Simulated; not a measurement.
Input of a run:

File input.yaml:

```yaml
crystal:
  lattice:
    - [-1.9008, 1.9008, 3.3893]
    - [1.9008, -1.9008, 3.3893]
    - [1.9008, 1.9008, -3.3893]
  atoms:
    - { symbol: Ba, position: [0.0, 0.0, 0.0] }
    - { symbol: O, position: [0.6093, 0.6093, 0.0] }
    - { symbol: O, position: [0.3907, 0.3907, 0.0] }
hamiltonian:
  xc: blyp
  pseudopotentials: { kind: paw }
kpoints:
  mp_grid: { grid: [10, 10, 10] }
scf:
  occupations: { method: fermi_dirac, width: 0.05 }
output:
  forces: true
  stress: true
  eigenvalues: true
relax:
  f_tol: 0.01
  max_steps: 40
  cell: { stress_tol: 0.05 }
```

Potentials or basis: built-in PAW.

The run is started by

```sh
$ dft run input.yaml --threads 2 --pin off --max-ram 5632MiB --backend cpu --events-out ev --progress --plain --runs-dir out
```

(1) What does it give for the relaxed cell?

(2) Predict the relaxed volume.

(3) Estimate the band gap on the k mesh.

(4) Predict the space group after relaxing (to 0.05 Å).

## Answers

(1) a = 4.470 Å, b = 4.470 Å, c = 4.470 Å, α = 128.39°, β = 128.39°, γ = 76.00°.

(2) 17.79 Å³/atom.

(3) 2.57 eV, direct.

(4) I4/mmm (No. 139).

Caveat: the plane-wave basis is chosen anew once the cell has moved, so the energies of steps on either side of that aren't comparable; the pressure holds a Pulay correction of +0.6 GPa for the finite cutoff; spin-orbit coupling is left out, which moves the levels of the heavy elements; the PAW data sets come from PBE, with cores solved anew for the run's functional, which leaves a small shift of forces and pressure.
